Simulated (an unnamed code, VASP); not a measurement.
**One calculation of CsH, two programs**

```
Cs H
1.0
     3.19271    3.19271    0.00000
    -3.19271    3.19271    0.00000
     0.00000    0.00000    6.81899
Cs H
2 2
Direct
  0.00000 0.00000 0.00000
  0.50000 0.50000 0.50000
  0.50000 0.50000 0.00000
  0.00000 0.00000 0.50000
```

Change from the starting cell: uniaxial strain along c, a, b and atoms relaxed: +6.0 %.

Alike in both runs: functional PBE; k mesh 6 × 6 × 4; occupations gaussian, width 0.02 eV; no spin polarisation.

The unnamed code relaxed the structure, and its values are those at the end. VASP's run is a single point on that final structure, the one shown.

|  | VASP | unnamed code |
| --- | --- | --- |
| version | VASP 6.6.1 | unnamed code |
| potentials or method | VASP PAW PBE potentials, release 64 (Cs_sv, H) | scalar-relativistic, plane waves, PAW |
| plane-wave cutoff (eV) | 520 | 420 |
| valence electrons in the cell | 20 | 20 |

VASP gave:

* gap on the k mesh at the Fermi level (eV): 2.37
* least direct gap on the mesh (eV): 2.37
* pressure (GPa): -0.3

Question: Which values does the unnamed code return?

Answer: gap on the k mesh at the Fermi level (eV): 2.38; least direct gap on the mesh (eV): 2.38; pressure (GPa): -0.3.

With one functional, cell and mesh, what is left measures potentials, basis and numerics.

Caveats: spin-orbit coupling is left out, which moves the levels of the heavy elements. A k mesh can miss the band edges.
